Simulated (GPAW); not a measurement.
# ZnS (F-43m) in GPAW: settings compared, part 2 of 2

GPAW 26.7.0.

## 6. Relaxation of cell and atoms, PBEsol, target pressure 10 GPa, at which the enthalpy is minimised

File run.py:

```python
from ase import Atoms
from ase.filters import FrechetCellFilter
from ase.io import write
from ase.optimize import BFGS
from ase.units import GPa
from gpaw import GPAW, PW, setup_paths

setup_paths.insert(0, '.')

atoms = Atoms(['Zn', 'S'],
              cell=[[0.0, 2.702, 2.702],
                    [2.702, 0.0, 2.702],
                    [2.702, 2.702, 0.0]],
              scaled_positions=[[0.75, 0.75, 0.75],
                                [0.0, 0.0, 0.0]],
              pbc=True)

calc = GPAW(mode=PW(600),
            xc='PBEsol',
            kpts={'size': (9, 9, 9), 'gamma': True},
            occupations={'name': 'fermi-dirac', 'width': 0.05},
            nbands=18,
            convergence={'density': 1e-05, 'forces': 0.0001},
            maxiter=150,
            txt='gpaw.txt')
atoms.calc = calc
opt = BFGS(FrechetCellFilter(atoms, scalar_pressure=10 * GPa), trajectory='relax.traj', logfile='-')
done = opt.run(fmax=0.02, steps=60)
calc.write('gs.gpw')
write('result.traj', atoms)
print('Converged:', done)
print('Cell:', atoms.cell.cellpar().round(4))
print('Volume:', round(atoms.get_volume(), 4))
print(atoms.get_scaled_positions().round(5))
```

Potentials or basis: PAW data sets generated in the run's folder for this functional, pw.

Launch:

```bash
$ gpaw-setup -f PBEsol S Zn
$ OMP_NUM_THREADS=1 python run.py
```

gpaw.txt:

```text
__  _  _
 | _ |_)|_||  |
 |__||  | ||/\| - 26.7.0

Input parameters:
  mode=PW(ecut=600.0),
  convergence={'density': 1e-05, 'forces': 0.0001},
  kpts=MonkhorstPack(size=(9, 9, 9), gamma=True),
  maxiter=150,
  nbands=18,
  occupations=Occupations(name='fermi-dirac', width=0.05),
  xc=XC(name='PBEsol')

Diagonalizing LCAO Hamiltonian
Converting LCAO to pw mode

                    Zn

       S

Atoms  # Å, Bohr magnetons
|   | symbol |        x |        y |        z |    initial magnetic moments |
|---|--------|----------|----------|----------|-----------------------------|
| 0 |     Zn | 4.053000 | 4.053000 | 4.053000 | ( 0.0000,  0.0000,  0.0000) |
| 1 |      S | 0.000000 | 0.000000 | 0.000000 | ( 0.0000,  0.0000,  0.0000) |

Unit cell  # Å
| periodic |        x |        y |        z |  lengths |    angles |
|----------|----------|----------|----------|----------|-----------|
|      yes | 0.000000 | 2.702000 | 2.702000 | 3.821205 | 60.000000 |
|      yes | 2.702000 | 0.000000 | 2.702000 | 3.821205 | 60.000000 |
|      yes | 2.702000 | 2.702000 | 0.000000 | 3.821205 | 60.000000 |

Number of symmetries: 24
Symmetry operations  # r_c * U_cc + t_c -> r_c
|    | kind |            matrix            |
|----|------|------------------------------|
|  0 |  E   |  1, 0, 0,  0, 1, 0,  0, 0, 1 |
|  1 |  σ   |  1, 0, 0,  0, 0, 1,  0, 1, 0 |
|  2 |  σ   |  1, 0,-1,  0, 1,-1,  0, 0,-1 |
|  3 |  C3  |  1, 0,-1,  0, 0,-1,  0, 1,-1 |
|  4 |  C3  |  1,-1, 0,  0,-1, 1,  0,-1, 0 |
[... 509 lines left out ...]
|  8 |  C2  |  0, 1,-1,  1, 0,-1,  0, 0,-1 |
[... 209 lines left out ...]
Stress tensor  # eV/Ang^3
|         x |         y |         z |
|-----------|-----------|-----------|
| -0.072878 |  0.000000 |  0.000000 |
|  0.000000 | -0.072878 |  0.000000 |
|  0.000000 |  0.000000 | -0.072878 |

Forces  # eV/Ang
|        x |       y |        z |
|----------|---------|----------|
| -0.00000 | 0.00000 |  0.00000 |  # Zn   0
| -0.00000 | 0.00000 | -0.00000 |  # S    1

Interpolating wave functions to new cell

                   Zn

       S

Atoms  # Å, Bohr magnetons
|   | symbol |        x |        y |        z |    initial magnetic moments |
|---|--------|----------|----------|----------|-----------------------------|
| 0 |     Zn | 3.885966 | 3.885966 | 3.885966 | ( 0.0000,  0.0000,  0.0000) |
| 1 |      S | 0.000000 | 0.000000 | 0.000000 | ( 0.0000,  0.0000,  0.0000) |

Unit cell  # Å
| periodic |        x |         y |         z |  lengths |    angles |
|----------|----------|-----------|-----------|----------|-----------|
|      yes | 0.000000 |  2.590644 |  2.590644 | 3.663724 | 60.000000 |
|      yes | 2.590644 | -0.000000 |  2.590644 | 3.663724 | 60.000000 |
|      yes | 2.590644 |  2.590644 | -0.000000 | 3.663724 | 60.000000 |

Number of symmetries: 24
Symmetry operations  # r_c * U_cc + t_c -> r_c
|    | kind |            matrix            |
|----|------|------------------------------|
|  0 |  E   |  1, 0, 0,  0, 1, 0,  0, 0, 1 |
|  1 |  σ   |  1, 0, 0,  0, 0, 1,  0, 1, 0 |
|  2 |  σ   |  1, 0,-1,  0, 1,-1,  0, 0,-1 |
|  3 |  C3  |  1, 0,-1,  0, 0,-1,  0, 1,-1 |
|  4 |  C3  |  1,-1, 0,  0,-1, 1,  0,-1, 0 |
|  5 |  σ   |  1,-1, 0,  0,-1, 0,  0,-1, 1 |
|  6 |  σ   |  0, 1, 0,  1, 0, 0,  0, 0, 1 |
|  7 |  C3  |  0, 1, 0,  0, 0, 1,  1, 0, 0 |
|  8 |  C2  |  0, 1,-1,  1, 0,-1,  0, 0,-1 |
[... 207 lines left out ...]
Stress tensor  # eV/Ang^3
|         x |         y |         z |
|-----------|-----------|-----------|
| -0.061403 | -0.000000 |  0.000000 |
| -0.000000 | -0.061403 |  0.000000 |
|  0.000000 |  0.000000 | -0.061403 |

Forces  # eV/Ang
|       x |        y |        z |
|---------|----------|----------|
| 0.00000 |  0.00000 | -0.00000 |  # Zn   0
| 0.00000 | -0.00000 | -0.00000 |  # S    1

# Writing to gs.gpw (mode='')
```

Results:

```yaml
Free_energy: -7.5580 eV
Relaxed_volume: 17.39 Å³/atom
Relaxed_cell: a = 3.664 Å, b = 3.664 Å, c = 3.664 Å, α = 60.00°, β = 60.00°, γ = 60.00°
Space_group_after_relaxing_to_0.05_Å: F-43m (No. 216)
Energy_change_on_relaxing_the_enthalpy_is_what_falls: +48.7 meV/atom
Ionic_steps: 4
Pressure_after_relaxing: 9.8 GPa
Band_gap_on_the_k_mesh: 2.52 eV, direct
```

Step by step:
```csv
step,energy change (eV),largest force (eV/Å),pressure (GPa),volume (Å³)
1,0.0000,0.0000,-1.99,39.45
2,-0.0059,0.0000,0.40,38.23
3,0.1319,0.0000,11.68,34.26
4,0.0974,0.0000,9.84,34.77
```

Final structure:
```
CELL_PARAMETERS angstrom
0.00000 2.59064 2.59064
2.59064 0.00000 2.59064
2.59064 2.59064 0.00000
ATOMIC_POSITIONS crystal
Zn 0.75000 0.75000 0.75000
S 0.00000 0.00000 0.00000
```

Levels at points of the mesh, in eV from the valence-band top:
```
           k point  band 7  band 8  band 9  band 10  band 11  band 12
(0.00, 0.00, 0.00)    0.00    0.00    0.00     2.52     6.14     6.14
```

Caveat: the real-space grid changes only in steps as the cell moves; an odd mesh through Γ misses points on the zone boundary, where band edges often lie. Expect the measured gap to be larger: semilocal functionals such as PBEsol lack the derivative discontinuity.

## 7. For comparison

An earlier run on the cell as given: functional PBEsol; potentials or basis PAW data sets generated in the run's folder for this functional; cutoff 600 eV; basis pw; k mesh 9 × 9 × 9; occupations fermi-dirac, width 0.05 eV; no spin polarisation.

- Pressure: -2.0 GPa
- Band gap on the k mesh: 1.97 eV, direct

## 8. The runs side by side

| task | level | potentials or basis | cell | k mesh | cutoff (eV) | maxiter | ranks | optimizer | fmax | max steps | gap on the mesh (eV) | pressure (GPa) |
| --- | --- | --- | --- | --- | --- | --- | --- | --- | --- | --- | --- | --- |
| single point | PBE0 | GPAW PAW data sets (gpaw-data 1.2.1), pw | as given | 6 × 6 × 6 | 450 | 60 | 8 | - | - | - | 3.99 | - |
| relaxation of cell and atoms | PBEsol | PAW data sets generated in the run's folder for this functional, pw | relaxed | 9 × 9 × 9 | 600 | 150 | - | BFGS | 0.02 eV/Å | 60 | 2.09 | 0.1 |
| relaxation of cell and atoms | PBEsol | PAW data sets generated in the run's folder for this functional, pw | relaxed to 2 GPa | 9 × 9 × 9 | 600 | 150 | - | BFGS | 0.02 eV/Å | 60 | 2.19 | 2.0 |
| relaxation of cell and atoms | PBEsol | PAW data sets generated in the run's folder for this functional, pw | relaxed to 5 GPa | 9 × 9 × 9 | 600 | 150 | - | BFGS | 0.02 eV/Å | 60 | 2.32 | 5.0 |
| relaxation of cell and atoms | PBEsol | PAW data sets generated in the run's folder for this functional, pw | relaxed to 10 GPa | 9 × 9 × 9 | 600 | 150 | - | BFGS | 0.02 eV/Å | 60 | 2.52 | 9.8 |
| single point | PBEsol | PAW data sets generated in the run's folder for this functional, pw | as given | 9 × 9 × 9 | 600 | 150 | - | - | - | - | 1.97 | -2.0 |

Alike in all rows: no spin polarisation; smearing fermi-dirac 0.05 eV.

Caveats: the real-space grid changes only in steps as the cell moves (some runs); the PAW data sets were made with another functional, which shifts forces and pressure a little (some runs); an odd mesh through Γ misses points on the zone boundary, where band edges often lie (some runs).

Absolute energies hang on the potentials; compare differences alone.

## 9. Comparison with measurements

Step 2. A measured gap of ZnS is 3.85 eV (direct; 19 K; quoted in “Electronic, vibrational, and thermodynamic properties of ZnS (zincblende and rocksalt structure)”, 2009, arxiv:0911.5022); the calculated 3.99 eV misses it by +0.14 eV. The value is that of PBE0, without temperature or zero-point motion.
